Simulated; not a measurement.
# TiSi (Amm2): settings compared

One crystal, TiSi, is run at these levels: PBE, PBEsol; tasks: elastic constants, phonons.

Everything below comes from runs of the program. Logs are shortened: lines on timing, memory, paths and dates and some standing lists are left out, and cuts for length are marked.

## Step 1: The structure

Symmetry: Amm2, No. 38, orthorhombic system. Conventional cell: a = 3.799 Å, b = 3.613 Å, c = 4.279 Å, α = 90.00°, β = 90.00°, γ = 90.00°. Ti (site symmetry mm2) has 8 Si at 2.62 to 2.90 Å and 4 Ti at 2.80 Å as nearest neighbours. Si (site symmetry mm2) has 8 Ti at 2.62 to 2.90 Å and 4 Si at 2.80 Å as nearest neighbours.

The cell comes from a database or a generator and needn't be the stable form of this composition.

## Step 2: Elastic constants, PBE

Contents of input.yaml:

```yaml
crystal:
  lattice:
    - [3.798949, 0.0, 0.0]
    - [0.0, 1.806697, 2.139481]
    - [0.0, -1.806697, 2.139481]
  atoms:
    - { symbol: Ti, position: [0.0, 0.044836, 0.044836] }
    - { symbol: Si, position: [0.5, 0.556664, 0.556664] }
hamiltonian:
  xc: pbe
  pseudopotentials: { kind: paw }
kpoints:
  mp_grid: { grid: [5, 7, 7] }
scf:
  occupations: { method: fermi_dirac, width: 0.05 }
output:
  forces: true
  stress: true
elastic:
  mode: clamped_ion
  stencil: two_point
```

Potentials or basis: built-in PAW.

Started as:

```sh
dft run input.yaml --threads 2 --pin off --max-ram 5632MiB --backend cpu --events-out ev --progress --plain --runs-dir out
```

The log of the run:

```text
Warning: RAYON_NUM_THREADS=2 ignored (pool sized by the plan → 2); use --threads N
Engine: dft, aarch64-unknown-linux-gnu
Pseudopotentials: kind: paw
Pseudopotential: Ti, paw, valence charge 12, recommended cutoff 420 eV (normal), Ti.paw
Pseudopotential: Si, paw, valence charge 4, recommended cutoff 420 eV (normal), Si.paw
Functional definition: PBE
  parameter kappa = 0.804
  parameter beta = 0.06672455060314922
  exchange = pbe_x(kappa = kappa, mu = beta*pi^2/3)
  correlation = pbe_c(beta = beta)
Crystal: 2 atoms, lattice volume = 29.369 Å³
Basis set: ecut = 420 eV, 573 PW (Γ), exchange–correlation on 54×40×40 points (8 copies of the dense FFT grid, shifted against one another)
Bands: 12, of which v1, the nominal top of the filled ones, is band 8 counted from 1 (7 counted from 0)
Symmetry: 4 space group operations
Space group: Amm2 (ITA 38), of the structure as read, at distance tolerance 3.1e-5 Å
k-points: 48 of 245 (time reversal used)
Non-local potential: Ti, projectors of the file, l = 0: 3, l = 1: 2, l = 2: 3, l = 3: 1
Non-local potential: Si, projectors of the file, l = 0: 2, l = 1: 2, l = 2: 2
PAW form: soft (Blöchl's): semilocal exchange-correlation on the pseudo side does not see the compensation charge
PAW one-centre angular grid: Ti, 590 points (default); XC on 64 Gauss nodes
PAW one-centre angular grid: Si, 110 points (default); XC on 64 Gauss nodes
Initial density: superposition of atomic densities (neutral atoms: chi_scale 0, normalization atom), corrected by the library's trained network
Initial wavefunctions: pseudopotential atomic-orbital guess
Functional: x = pbe(κ = 0.804, μ = 0.2195149727645171), c = pbe(β = 0.06672455060314922)
SCF iter   1: F=—  HF=-3136.540977 eV  |F-HF|=—  |Δ(HF+E_count)|=         —  Δρ=4.32e-3  dr2=3.17e-3  ethr=1.77e-3  ⟨swp⟩=5.0  Hψ=3114  notcnv=0
preconditioner: auto → none  [metal: Δε(μ)=0.108 eV  Ē_g=6.194 eV  σ=0.050 eV  W_gap=0.46  n_scr=6 (ndim 8)  ℏωp=19.4 eV  f_vac=0.000  D(μ)=0.72/eV (n_scr^D=2)  sad-step TF]
SCF iter   2: F=—  HF=-3136.540098 eV  |F-HF|=—  |Δ(HF+E_count)|=   8.79e-4  Δρ=2.30e-3  dr2=1.04e-3  ethr=1.98e-5  ⟨swp⟩=1.1  Hψ=987  notcnv=0
SCF iter   3: F=—  HF=-3136.539945 eV  |F-HF|=—  |Δ(HF+E_count)|=   1.53e-4  Δρ=2.10e-4  dr2=1.99e-5  ethr=6.51e-6  ⟨swp⟩=2.2  Hψ=818  notcnv=0
SCF iter   4: F=—  HF=-3136.539901 eV  |F-HF|=—  |Δ(HF+E_count)|=   4.40e-5  Δρ=6.02e-5  dr2=1.99e-6  ethr=1.25e-7  ⟨swp⟩=2.0  Hψ=769  notcnv=0
SCF iter   5: F=—  HF=-3136.539900 eV  |F-HF|=—  |Δ(HF+E_count)|=   1.30e-6  Δρ=9.45e-6  dr2=2.25e-8  ethr=1.24e-8  ⟨swp⟩=2.0  Hψ=759  notcnv=0
SCF iter   6: F=—  HF=-3136.539900 eV  |F-HF|=—  |Δ(HF+E_count)|=   2.29e-9  Δρ=2.23e-6  dr2=9.60e-10  ethr=1.40e-10  ⟨swp⟩=2.7  Hψ=942  notcnv=0
SCF iter   7: F=—  HF=-3136.539900 eV  |F-HF|=—  |Δ(HF+E_count)|=  7.73e-12  Δρ=2.97e-7  dr2=3.13e-11  ethr=6.00e-12  ⟨swp⟩=2.4  Hψ=931  notcnv=0
SCF iter   8: F=—  HF=-3136.539900 eV  |F-HF|=—  |Δ(HF+E_count)|=  3.64e-12  Δρ=3.58e-8  dr2=1.42e-13  ethr=1.96e-13 (applied; sched 1.00e-12)  ⟨swp⟩=2.1  Hψ=773  notcnv=0
SCF iter   9: F=-3136.539900 eV  HF=-3136.539900 eV  |F-HF|=0.00e0  |Δ(HF+E_count)|=  9.09e-13  Δρ=5.68e-9  dr2=9.35e-15  ethr=1.00e-12  ⟨swp⟩=3.9  Hψ=1647  notcnv=0
SCF 1 converged in 9 iterations: F = -3136.539900 eV  dr2 = 9.35e-15
[... 142 lines left out ...]
  E_closure    = -0.000000  (closes the sum)
  Σ components = -3136.539900   (vs F -3136.539900, Δ=0.00e0)
--- Forces (eV/Å), atoms counted from 1 ---
  atom   1  Ti    -0.00000000     0.00000000     0.04880005
  atom   2  Si     0.00000000    -0.00000000    -0.04880005
  max |Σ_I F_I| component: 3.42e-9 eV/Å
--- Stress (GPa, compression-positive) ---
        0.595244      -0.000000      -0.000000
       -0.000000       1.796807       0.000000
       -0.000000       0.000000      -3.176354
  P = ⅓ Tr σ = -0.2614 GPa (-2.614 kbar)
--- Band table (eV; the first three rows and the last of 48) ---
  k-point 0: bands = ["-43.3502", "-19.7652", "-19.3555", "-19.2698", "1.6150", "10.9411", "11.6756", "12.2329", "14.9520", "15.6706", "16.1429", "18.4176"]
  k-point 1: bands = ["-43.3376", "-19.7523", "-19.4285", "-19.2944", "2.0218", "11.2265", "11.4070", "12.1365", "15.2917", "15.7490", "15.7790", "16.6110"]
  k-point 2: bands = ["-43.3091", "-19.7230", "-19.6473", "-19.2899", "3.2005", "10.4026", "10.8968", "12.0370", "15.1995", "15.5356", "15.8346", "16.6869"]
  k-point 47: bands = ["-43.2260", "-19.7849", "-19.6997", "-19.6676", "8.3230", "8.7054", "9.7779", "11.5071", "14.8266", "14.8618", "16.2631", "17.2524"]
--- Elastic constants: 6 strain directions × 2 members + reference (group order 4) ---
  dense FFT box of the reference and of every strained cell: 27×20×20
  strains applied: 11, 22, 33, 23, 13, 12; error gains: componentwise 1.00 (the most a stress slope's error grows in a printed constant), spectral 1.00 (1 for all six strains in a standard setting)
  C = ∂σ_k/∂η_j (tension-positive GPa; Voigt order 11 22 33 23 13 12):
       251.022    126.202     82.431     -0.000      0.000     -0.000
       127.378    235.607     78.541      0.000      0.000      0.000
        78.634     73.499    171.908      0.000      0.000      0.000
         0.000     -0.000     -0.000     49.246      0.000     -0.000
        -0.000     -0.000     -0.000     -0.000     12.698      0.000
        -0.000      0.000     -0.000      0.000      0.000    143.747
  reference stress σ⁰ (GPa):     -0.595     -1.797      3.176     -0.000      0.000      0.000
  C* (energy form; C + prestress term) asymmetry max|C*_kj − C*_jk| = 6.895e-2 GPa — a small one proves nothing (zero by symmetry where the batch's group is 432, −43m or m−3m); a large one is finite-difference/SCF noise where every solve meets its electron count
  moduli (Voigt/Reuss/Hill, GPa): K = 136.14/128.01/132.07   G = 66.15/35.94/51.05   E = 135.66   ν = 0.329
  mechanically stable: yes (min eigenvalue of sym C = 12.70 GPa)
  strain η (Voigt 11):  stress-route row diagonal C_11 = 251.02 GPa, energy-path curvature d²(F+E_count+ΔE)/dδ²/Ω₀ = 251.06 GPa
         δ    σ_11 (GPa)             F (eV)   n_scf  n_hpsi   n_pw
    -2.000e-3      -1.1006       -3136.5395875       7   10201    586
     2.000e-3      -0.0965       -3136.5400247       7    9062    586
  strain η (Voigt 22):  stress-route row diagonal C_22 = 235.61 GPa, energy-path curvature d²(F+E_count+ΔE)/dδ²/Ω₀ = 235.54 GPa
         δ    σ_22 (GPa)             F (eV)   n_scf  n_hpsi   n_pw
    -2.000e-3      -2.2700       -3136.5391512       7    9986    586
     2.000e-3      -1.3276       -3136.5404720       6    9015    586
  strain η (Voigt 33):  stress-route row diagonal C_33 = 171.91 GPa, energy-path curvature d²(F+E_count+ΔE)/dδ²/Ω₀ = 172.02 GPa
         δ    σ_33 (GPa)             F (eV)   n_scf  n_hpsi   n_pw
    -2.000e-3       2.8252       -3136.5410001       7    9902    586
     2.000e-3       3.5129       -3136.5386720       6    8687    586
  strain η (Voigt 23):  stress-route row diagonal C_44 = 49.25 GPa, energy-path curvature d²(F+E_count+ΔE)/dδ²/Ω₀ = 48.93 GPa
         δ    σ_23 (GPa)             F (eV)   n_scf  n_hpsi   n_pw
    -2.000e-3      -0.0985       -3136.5398806       7   14678    586
     2.000e-3       0.0985       -3136.5398806       6   13921    586
  strain η (Voigt 13):  stress-route row diagonal C_55 = 12.70 GPa, energy-path curvature d²(F+E_count+ΔE)/dδ²/Ω₀ = 12.06 GPa
         δ    σ_13 (GPa)             F (eV)   n_scf  n_hpsi   n_pw
    -2.000e-3      -0.0254       -3136.5398935       7   14776    586
     2.000e-3       0.0254       -3136.5398935       7   13897    586
  strain η (Voigt 12):  stress-route row diagonal C_66 = 143.75 GPa, energy-path curvature d²(F+E_count+ΔE)/dδ²/Ω₀ = 144.36 GPa
         δ    σ_12 (GPa)             F (eV)   n_scf  n_hpsi   n_pw
    -2.000e-3      -0.2875       -3136.5398428       7   13949    586
     2.000e-3       0.2875       -3136.5398428       6   13102    586
```

elastic.tsv:

```text
[... 16 lines left out ...]
6	-7.0708861503e-15	2.8803649848e-15	-4.3598858690e-15	5.2458748740e-15	1.7667438380e-21	1.4374739269e2	-5.3069265649e-17	9.8981818695e-15	2.6579310157e-15	5.2458748740e-15	1.7667438380e-21	1.4374739269e2	-1.9985635053e-18	-5.5522493812e-18	-5.7443842877e-19	3.2579038067e-18	7.2401074160e-24	4.0590528239e-2
```

Wall time 14 s (2 threads of Arm Neoverse V2, shared host); peak memory 0.33 GiB.

Results:

* Free energy: -3136.5399 eV
* Pressure: -0.3 GPa
* Largest force: 0.049 eV/Å
* Band gap on the k mesh: none (metal or under the smearing width)
* Voigt bulk modulus: 136 GPa

Forces in eV/Å, atoms in the order of the input:
```
Ti   0.000  0.000  0.049
Si   0.000  0.000 -0.049
```

Elastic tensor in Voigt notation (GPa, ions clamped, in the Cartesian axes of the cell as first typed):
```
251 126  82   0   0   0
127 236  79   0   0   0
 79  74 172   0   0   0
  0   0   0  49   0   0
  0   0   0   0  13   0
  0   0   0   0   0 144
```

Caveat: elastic constants of metals need much finer meshes, so these are rough.

## Step 3: Phonons, PBEsol

Changes to input.yaml since step 2:

```diff
@@ -9,3 +9,3 @@
 hamiltonian:
-  xc: pbe
+  xc: pbesol
   pseudopotentials: { kind: paw }
@@ -15,7 +15,3 @@
   occupations: { method: fermi_dirac, width: 0.05 }
-output:
-  forces: true
-  stress: true
-elastic:
-  mode: clamped_ion
-  stencil: two_point
+phonons:
+  method: dfpt
```

Potentials or basis: built-in PAW.

Started as:

```sh
dft run input.yaml --threads 2 --pin off --max-ram 5632MiB --backend cpu --events-out ev --progress --plain --runs-dir out
```

The log of the run:

```text
Warning: RAYON_NUM_THREADS=2 ignored (pool sized by the plan → 2); use --threads N
zone centre: on kpoints.mp_grid the ground state, and the responses unless they are solved on pairs of k-points, stand on 48 of the mesh's 245 k-points, reduced under 4 symmetry operations, with k and −k counted as one. Each operation leaves every solved displacement unchanged or reverses it
Engine: dft, aarch64-unknown-linux-gnu
Pseudopotentials: kind: paw
Pseudopotential: Ti, paw, valence charge 12, recommended cutoff 420 eV (normal), Ti.paw
Pseudopotential: Si, paw, valence charge 4, recommended cutoff 420 eV (normal), Si.paw
Functional definition: PBEsol
  exchange = pbesol_x
  correlation = pbesol_c
Crystal: 2 atoms, lattice volume = 29.369 Å³
Basis set: ecut = 420 eV, 573 PW (Γ), exchange–correlation on 54×40×40 points (8 copies of the dense FFT grid, shifted against one another)
Bands: 12, of which v1, the nominal top of the filled ones, is band 8 counted from 1 (7 counted from 0)
Symmetry: 4 space group operations
k-points: 48 of 245 (time reversal used)
Non-local potential: Ti, projectors of the file, l = 0: 3, l = 1: 2, l = 2: 3, l = 3: 1
Non-local potential: Si, projectors of the file, l = 0: 2, l = 1: 2, l = 2: 2
PAW form: soft (Blöchl's): semilocal exchange-correlation on the pseudo side does not see the compensation charge
PAW frozen core: Ti, regenerated for the run's functional, and the local potential with it (the file was generated under x = pbe(κ = 0.804, μ = 0.2195149727645171), c = pbe(β = 0.06672455060314922))
PAW frozen core: Si, regenerated for the run's functional, and the local potential with it (the file was generated under x = pbe(κ = 0.804, μ = 0.2195149727645171), c = pbe(β = 0.06672455060314922))
PAW one-centre angular grid: Ti, 590 points (default); XC on 64 Gauss nodes
PAW one-centre angular grid: Si, 110 points (default); XC on 64 Gauss nodes
Initial density: superposition of atomic densities (neutral atoms: chi_scale 0, normalization atom), corrected by the library's trained network
Initial wavefunctions: pseudopotential atomic-orbital guess
Functional: x = pbesol(κ = 0.804, μ = 0.12345679012345678), c = pbesol(β = 0.046)
SCF iter   1: F=—  HF=-3096.618499 eV  |F-HF|=—  |Δ(HF+E_count)|=         —  Δρ=6.11e-3  dr2=7.02e-3  ethr=1.77e-3  ⟨swp⟩=5.0  Hψ=3113  notcnv=0
preconditioner: auto → none  [metal: Δε(μ)=0.120 eV  Ē_g=6.207 eV  σ=0.050 eV  W_gap=0.49  n_scr=6 (ndim 8)  ℏωp=19.4 eV  f_vac=0.000  D(μ)=0.77/eV (n_scr^D=2)  sad-step TF]
SCF iter   2: F=—  HF=-3096.616305 eV  |F-HF|=—  |Δ(HF+E_count)|=   2.19e-3  Δρ=2.89e-3  dr2=1.67e-3  ethr=4.39e-5  ⟨swp⟩=2.3  Hψ=1201  notcnv=0
SCF iter   3: F=—  HF=-3096.615817 eV  |F-HF|=—  |Δ(HF+E_count)|=   4.89e-4  Δρ=2.62e-4  dr2=1.15e-5  ethr=1.04e-5  ⟨swp⟩=3.0  Hψ=1116  notcnv=0
SCF iter   4: F=—  HF=-3096.615818 eV  |F-HF|=—  |Δ(HF+E_count)|=   1.06e-6  Δρ=2.88e-5  dr2=1.42e-7  ethr=7.20e-8  ⟨swp⟩=2.2  Hψ=771  notcnv=0
SCF iter   5: F=—  HF=-3096.615816 eV  |F-HF|=—  |Δ(HF+E_count)|=   1.64e-6  Δρ=5.08e-6  dr2=5.79e-9  ethr=8.85e-10  ⟨swp⟩=2.6  Hψ=960  notcnv=0
SCF iter   6: F=—  HF=-3096.615816 eV  |F-HF|=—  |Δ(HF+E_count)|=   2.09e-9  Δρ=1.58e-6  dr2=8.90e-10  ethr=3.62e-11  ⟨swp⟩=2.3  Hψ=879  notcnv=0
SCF iter   7: F=-3096.615816 eV  HF=-3096.615816 eV  |F-HF|=5.00e-12  |Δ(HF+E_count)|=  3.12e-10  Δρ=1.79e-7  dr2=7.74e-12  ethr=1.00e-12  ⟨swp⟩=3.9  Hψ=2690  notcnv=0
SCF 1 converged in 7 iterations: F = -3096.615816 eV  dr2 = 7.74e-12
DFPT response loops at Γ: preconditioner auto → Kerker (q_TF=auto, 2.466 Å⁻¹) (partly filled bands, converged f_vac=0.000); β = 1.00, the filter's whole step (`scf.mixing.beta` (0.50) is not read by the response loops under this deck's `scf.mixing.preconditioner`; to damp them name `kerker` or `kerker_dos`, under which they read `scf.mixing.beta`, and type it under 1.00, their step now; both keys bind the ground state too); Broyden in place of MSR1
SCF converged after 7 iterations
Free energy (F): -3096.615816 eV
Harris-Foulkes:  -3096.615816 eV  (|F-HF|=5.00e-12)
Internal energy: -3096.608056 eV  (E = F + TS)
E sigma→0 (E₀):  -3096.611936 eV
Entropy (-TS):   -0.007760 eV (-3.880 meV/atom)
Fermi energy:    13.209576 eV
--- Per-component energies (eV) ---
  E_band       = -129.591688
  E_kinetic    = 316.292767
  E_local      = -961.030146  (includes V_loc(G=0)·N_el)
  E_nonlocal   = 35.207988
  E_hartree    = 412.317155
  E_xc         = -153.435999
  E_vxc        = -171.062437  (∫ρ·V_xc dr)
  E_paw        = -1521.774192  (= ΣΔE_a)
  E_vpaw       = -173.634250  (= ΣTr[D̂ρ^β])
  E_aug_tail   = 0.000132  (compensation charges beyond the density's cutoff)
  E_ewald      = -1224.356707
  E_core_change = 0.170945  (= ΣΔE_core)
  E_smearing   = -0.007760  (= −TS)
  E_closure    = -0.000000  (closes the sum)
  Σ components = -3096.615816   (vs F -3096.615816, Δ=0.00e0)
--- Band table (eV; the first three rows and the last of 48) ---
  k-point 0: bands = ["-43.2175", "-19.7353", "-19.3234", "-19.2340", "1.5302", "10.8190", "11.5945", "12.1378", "14.8547", "15.5560", "16.0254", "18.3242"]
  k-point 1: bands = ["-43.2046", "-19.7221", "-19.3971", "-19.2595", "1.9375", "11.1072", "11.3202", "12.0409", "15.1934", "15.6307", "15.6692", "16.5169"]
  k-point 2: bands = ["-43.1756", "-19.6924", "-19.6190", "-19.2553", "3.1174", "10.3057", "10.8006", "11.9267", "15.0754", "15.4279", "15.7479", "16.5907"]
  k-point 47: bands = ["-43.0909", "-19.7570", "-19.6728", "-19.6360", "8.2366", "8.6019", "9.6685", "11.4179", "14.7200", "14.7566", "16.1650", "17.1764"]
--- Phonons (Γ-DFPT): 6 representative perturbations + reference, on 48 of 245 k-points (Σ response iterations 18) ---
  k mesh reduced under 4 symmetry operations, with k and −k counted as one. Each operation leaves every solved displacement unchanged or reverses it
  ASR residual: 1.329e-4 → 0.000e0 eV/Å²; symmetrization residual: 1.296e-6 eV/Å²
  ASR residual per site (eV/Å²): 1.33e-4 7.50e-5
  Γ frequencies (cm⁻¹): 0.00 0.00 0.00 121.88 306.92 356.35
  non-analytic LO–TO correction: not included (Born effective charges unavailable; polar crystals: no LO–TO splitting at Γ)
```

second_order_force_constants.tsv:

```text
# format = dft-second-order-force-constants/2
# a1_ang = 3.798949e0 0e0 0e0
[... 26 lines left out ...]
0	1	0	0	0	1	-8.26526444398306e0	3.4036710686877167e-16	5.124914590819986e-16	3.4036710686877167e-16	-6.1315087026535045e0	8.135128085091684e-31	5.124914590819986e-16	8.135128085091684e-31	-9.669609326259611e-1
1	0	0	0	0	0	-8.26526444398306e0	3.4036710686877167e-16	5.124914590819986e-16	3.4036710686877167e-16	-6.1315087026535045e0	8.135128085091684e-31	5.124914590819986e-16	8.135128085091684e-31	-9.669609326259611e-1
1	1	0	0	0	1	8.26526444398306e0	-3.4036710686877167e-16	-5.124914590819986e-16	-3.4036710686877167e-16	6.1315087026535045e0	-8.135128085091684e-31	-5.124914590819986e-16	-8.135128085091684e-31	9.669609326259611e-1
```

It took 5.5 s on 2 threads of Arm Neoverse V2, shared host; peak memory 0.35 GiB.

Results:

| Property | Result |
| --- | --- |
| Free energy | -3096.6158 eV |
| Band gap on the k mesh | none (metal or under the smearing width) |
| Highest phonon frequency at Γ | 356 cm⁻¹ |

Levels at points of the mesh, in eV from the Fermi level:
```tsv
k point	band 4	band 5	band 6	band 7	band 8	band 9	band 10	band 11	band 12
(0.00, 0.00, 0.00)	-32.44	-11.68	-2.39	-1.62	-1.07	1.65	2.35	2.82	5.11
```

Phonon frequencies in cm⁻¹ (negative: imaginary):
```csv
q point,frequencies
"(0.000, 0.000, 0.000)",0 0 0 122 307 356
```

Caveat: the PAW data sets come from PBE, with cores solved anew for the run's functional, which leaves a small shift of forces and pressure.

## Step 4: Elastic constants, PBEsol

Changes to input.yaml since step 3:

```diff
@@ -15,3 +15,7 @@
   occupations: { method: fermi_dirac, width: 0.05 }
-phonons:
-  method: dfpt
+output:
+  forces: true
+  stress: true
+elastic:
+  mode: relaxed_ion
+  stencil: two_point
```

Started as:

```sh
dft run input.yaml --threads 2 --pin off --max-ram 5632MiB --backend cpu --events-out ev --progress --plain --runs-dir out
```

Run time: 36 s. Hardware: 2 threads of Arm Neoverse V2, shared host; peak memory 0.34 GiB.

Results (log left out):

* Free energy: -3096.6170 eV
* Pressure: -4.7 GPa
* Band gap on the k mesh: none (metal or under the smearing width)
* Voigt bulk modulus: 129 GPa

Stress tensor (GPa, compression positive):
```
-3.84  0.00  0.00
 0.00 -2.62  0.00
 0.00  0.00 -7.51
```

Levels at points of the mesh, in eV from the Fermi level:
| k point | band 4 | band 5 | band 6 | band 7 | band 8 | band 9 | band 10 | band 11 | band 12 |
| --- | --- | --- | --- | --- | --- | --- | --- | --- | --- |
| (0.00, 0.00, 0.00) | -32.44 | -11.68 | -2.39 | -1.62 | -1.07 | 1.64 | 2.35 | 2.82 | 5.11 |

Elastic tensor in Voigt notation (GPa, in the Cartesian axes of the cell as first typed):
```
242 120  74   0   0   0
121 227  71   0   0   0
 70  66 168   0   0   0
  0   0   0  47   0   0
  0   0   0   0  10   0
  0   0   0   0   0 142
```

Caveat: the cell is more than 3 GPa from zero pressure, which shifts response properties; elastic constants of metals need much finer meshes, so these are rough; the PAW data sets come from PBE, with cores solved anew for the run's functional, which leaves a small shift of forces and pressure.

## Step 5: Summary

```csv
task,level,atoms under strain,gap on the mesh (eV),pressure (GPa)
elastic constants,PBE,clamped,none,-0.3
phonons,PBEsol,-,none,-
elastic constants,PBEsol,relaxed,none,-4.7
```

Alike in all rows: potentials or basis built-in PAW; no spin polarisation; cell as given; k mesh 5 × 7 × 7; cutoff (eV) 420; smearing fermi-dirac 0.05 eV.

Every run on the cell as given and a fine mesh finds a metal.

Caveats: elastic constants of metals need much finer meshes, so these are rough (some runs); the PAW data sets come from PBE, with cores solved anew for the run's functional, which leaves a small shift of forces and pressure (some runs); the cell is more than 3 GPa from zero pressure, which shifts response properties (some runs).

Absolute energies hang on the potentials; compare differences alone.
